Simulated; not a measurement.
BHO₂: a ladder of calculations

Cell of run 1: a computed structure from the Materials Project (it need not be an observed phase).

```cif
data_BHO2
_symmetry_space_group_name_H-M 'Pnma'
_symmetry_Int_Tables_number 62
_cell_length_a 9.5578
_cell_length_b 5.9773
_cell_length_c 7.9396
_cell_angle_alpha 90.000
_cell_angle_beta 90.000
_cell_angle_gamma 90.000
loop_
_atom_site_label
_atom_site_type_symbol
_atom_site_symmetry_multiplicity
_atom_site_Wyckoff_symbol
_atom_site_fract_x
_atom_site_fract_y
_atom_site_fract_z
B1 B 4 c 0.6675 0.2500 0.5034
B5 B 4 c 0.9162 0.2500 0.5012
B9 B 4 c 0.7905 0.2500 0.2429
H13 H 4 c 0.9581 0.2500 0.9721
H17 H 4 c 0.7013 0.2500 0.0166
H21 H 4 c 0.0396 0.2500 0.7042
O25 O 4 c 0.5462 0.2500 0.5923
O29 O 4 c 0.7923 0.2500 0.5911
O33 O 4 c 0.0424 0.2500 0.5789
O37 O 4 c 0.6672 0.2500 0.3310
O41 O 4 c 0.9140 0.2500 0.3290
O45 O 4 c 0.7943 0.2500 0.0716
```

One atom of each set is listed.

All runs are DFT with the program (plane waves and PAW, scalar-relativistic unless spin–orbit coupling is named, Γ-centred meshes, Fermi–Dirac smearing where given) in this cell.

Run 1: PBE, atoms as given; 420 eV, 2×4×3 k-points, smearing 0.02 eV.
Run 2: r2SCAN, atoms as given; 500 eV, 2×4×3 k-points, smearing 0.02 eV.
Run 3: PBEsol, atoms as given; 420 eV, 2×4×3 k-points, smearing 0.02 eV.

**Question.** What does each run give, and what moves the gradients most?

**Answer.** 

```csv
run,O25 V_zz (η),O33 V_zz (η),O45 V_zz (η)
1,10.25 (0.46),8.96 (0.51),9.65 (0.48)
2,10.48 (0.45),9.17 (0.50),9.90 (0.47)
3,9.88 (0.46),8.59 (0.51),9.27 (0.47)
```

V_zz in 10²¹ V/m²; 3 of the 12 sets of like atoms are followed. Against run 1, the gradient tensors on these sites move by at most 0.26 in run 2 (O45), 0.38 in run 3 (O45).

In runs 1, 3 the atoms aren't at the calculated equilibrium (largest force 0.50, 0.54 eV/Å).

Run times: 3 timed runs behind this (inputs of 48 atoms) needed 1.9 to 3.5 min of wall time each, on one thread of Arm Neoverse V1. Launch command: `dft run input.yaml --threads 1 --pin off --max-ram 3072MiB --backend cpu --events-out ev --progress --plain --runs-dir out`. The hosts were shared, and the program was a development build.
